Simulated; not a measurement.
Crystal: AlRh.

```
CELL_PARAMETERS angstrom
2.97732 0.00000 0.00000
0.00000 2.97732 0.00000
0.00000 0.00000 2.97732
ATOMIC_POSITIONS crystal
Rh 0.50000 0.50000 0.50000
Al 0.00000 0.00000 0.00000
```

The cell comes from a database or a generator and needn't be the stable form of this composition.

* Program: an electronic-structure code
* Task: relaxation of cell and atoms
* Functional: HSEsol
* Potentials or basis: built-in PAW
* Cutoff: 420 eV (not typed: the program's choice for these potentials)
* k mesh: 5 × 5 × 5
* Occupations: fermi-dirac, width 0.05 eV
* Spin: no spin polarisation

At the start: volume 13.20 Å³/atom.

Question: How do energy, volume and symmetry change on relaxing?

Answer: It ends after 5 steps and the volume is 12.82 Å³/atom (-2.9 %); space group Pm-3m (No. 221, to 0.05 Å).

The path:
| step | energy change (eV) | largest force (eV/Å) | volume (Å³) |
| --- | --- | --- | --- |
| 1 | 0.0000 | 0.0000 | 26.39 |
| 2 | -0.0150 | 0.0000 | 25.49 |
| 3 | -0.0155 | 0.0000 | 25.64 |
| 4 | -0.0155 | 0.0000 | 25.63 |
| 5 | -0.0151 | 0.0000 | 25.63 |

Final structure:
```yaml
crystal:
  lattice:
    - [2.94846, 0.00000, 0.00000]
    - [0.00000, 2.94846, 0.00000]
    - [0.00000, 0.00000, 2.94846]
  atoms:
    - { symbol: Rh, position: [0.50000, 0.50000, 0.50000] }
    - { symbol: Al, position: [0.00000, 0.00000, 0.00000] }
```

Caveat: the k mesh is coarse (spacing up to 0.42 Å⁻¹), so the values aren't converged, least of all with exact exchange; the plane-wave basis is chosen anew once the cell has moved, so the energies of steps on either side of that aren't comparable; the PAW data sets come from PBE, with cores solved anew for the run's functional, which leaves a small shift of forces and pressure.

Timing: a run of the HSEsol cell relaxation behind this (2 atoms in its input) took 49 s (wall time) on 2 threads of Arm Neoverse N1, with a peak memory of 0.69 GiB. Launch command: `dft run input.yaml --threads 2 --pin off --max-ram 5632MiB --backend cpu --events-out ev --progress --plain --runs-dir out`. The host was shared with other jobs. The program was a development build.
